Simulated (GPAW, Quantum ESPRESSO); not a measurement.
Given: the input of a run of GPAW 26.7.0 (ASE script) on BaC2. The cell comes from a database or a generator and needn't be the stable form of this composition.

run.py

```python
from ase import Atoms
from ase.dft.bandgap import bandgap
from ase.io import write
from ase.units import GPa
from gpaw import GPAW, PW, setup_paths

setup_paths.insert(0, '.')

atoms = Atoms(['Ba', 'C', 'C'],
              cell=[[-2.203521, 2.203521, 3.634493],
                    [2.203521, -2.203521, 3.634493],
                    [2.203521, 2.203521, -3.634493]],
              scaled_positions=[[0.0, 0.0, 0.0],
                                [0.412992, 0.412992, 0.0],
                                [0.587008, 0.587008, 0.0]],
              pbc=True)

calc = GPAW(mode=PW(800),
            xc='PBEsol',
            kpts={'size': (9, 9, 9), 'gamma': True},
            occupations={'name': 'fermi-dirac', 'width': 0.05},
            nbands=19,
            convergence={'density': 1e-05, 'energy': 1e-05},
            maxiter=150,
            txt='gpaw.txt')
atoms.calc = calc
energy = atoms.get_potential_energy()
forces = atoms.get_forces()
stress = atoms.get_stress()
calc.write('gs.gpw')
write('result.traj', atoms)
print(f'Energy: {energy:.6f} eV')
print('Forces (eV/A):')
print(forces.round(4))
print('Stress (GPa):', (stress / GPa).round(3))
print('Fermi level:', round(calc.get_fermi_level(), 4), 'eV')
print(f'Gap: {bandgap(calc)[0]:.4f} eV, direct: {bandgap(calc, direct=True)[0]:.4f} eV')
```

Potentials or basis: PAW data sets generated in the run's folder for this functional, pw.

Command:

```bash
$ gpaw-setup -f PBEsol Ba C
$ OMP_NUM_THREADS=1 python run.py
```

**Question.** Translate it to Quantum ESPRESSO 7.5. Potentials or basis there: GBRV 1.5 PBEsol, cutoff 612 eV.

**Answer.** As run (cutoffs and basis follow the program's own potentials, and thresholds, step limits or extra output files can differ):

Contents of pw.in:

```
&CONTROL
  calculation = 'scf'
  prefix = 'pwscf'
  outdir = './tmp'
  pseudo_dir = './pseudo'
  tprnfor = .true.
  tstress = .true.
  disk_io = 'low'
/
&SYSTEM
  ibrav = 0
  celldm(1) = 8
  nat = 3
  ntyp = 2
  ecutwfc = 45
  ecutrho = 360
  nbnd = 15
  occupations = 'smearing'
  smearing = 'fd'
  degauss = 0.00367493
/
&ELECTRONS
  conv_thr = 6d-10
  electron_maxstep = 120
  mixing_beta = 0.5
/
ATOMIC_SPECIES
Ba   137.3270 ba_pbesol_v1.uspp.F.UPF
C     12.0110 c_pbesol_v1.2.uspp.F.UPF
CELL_PARAMETERS alat
 -0.5205063999827   0.5205063999827   0.8585245464837
  0.5205063999827  -0.5205063999827   0.8585245464837
  0.5205063999827   0.5205063999827  -0.8585245464837
ATOMIC_POSITIONS crystal
Ba     0.0000000000    0.0000000000    0.0000000000
C      0.4129920000    0.4129920000    0.0000000000
C      0.5870080000    0.5870080000    0.0000000000
K_POINTS automatic
9 9 9 0 0 0
```

The input pp_density.in:

```
&INPUTPP
  prefix = 'pwscf'
  outdir = './tmp'
  filplot = 'density.dat'
  plot_num = 0
/
&PLOT
  nfile = 1
  filepp(1) = 'density.dat'
  iflag = 3
  output_format = 6
  fileout = 'density.cube'
/
```

Contents of pp_potential.in:

```
&INPUTPP
  prefix = 'pwscf'
  outdir = './tmp'
  filplot = 'potential.dat'
  plot_num = 11
/
&PLOT
  nfile = 1
  filepp(1) = 'potential.dat'
  iflag = 3
  output_format = 6
  fileout = 'potential.cube'
/
```

Potentials or basis: GBRV 1.5 PBEsol.

The run is started by

```sh
$ OMP_NUM_THREADS=1 mpirun -n 2 pw.x -nk 2 -in pw.in > pw.out
$ OMP_NUM_THREADS=1 mpirun -n 1 pp.x -in pp_density.in > pp_density.out
$ OMP_NUM_THREADS=1 mpirun -n 1 pp.x -in pp_potential.in > pp_potential.out
```

Both were run:

|  | GPAW | Quantum ESPRESSO |
| --- | --- | --- |
| Pressure | -2.1 GPa | -1.9 GPa |

Pressure is positive in compression.

Wall times with 3 atoms in the input: PBEsol single point in Quantum ESPRESSO, 44 s on 2 MPI ranks of Intel Xeon Platinum 8259CL (Skylake/Cascade Lake). The hosts were shared, so the times are rough.
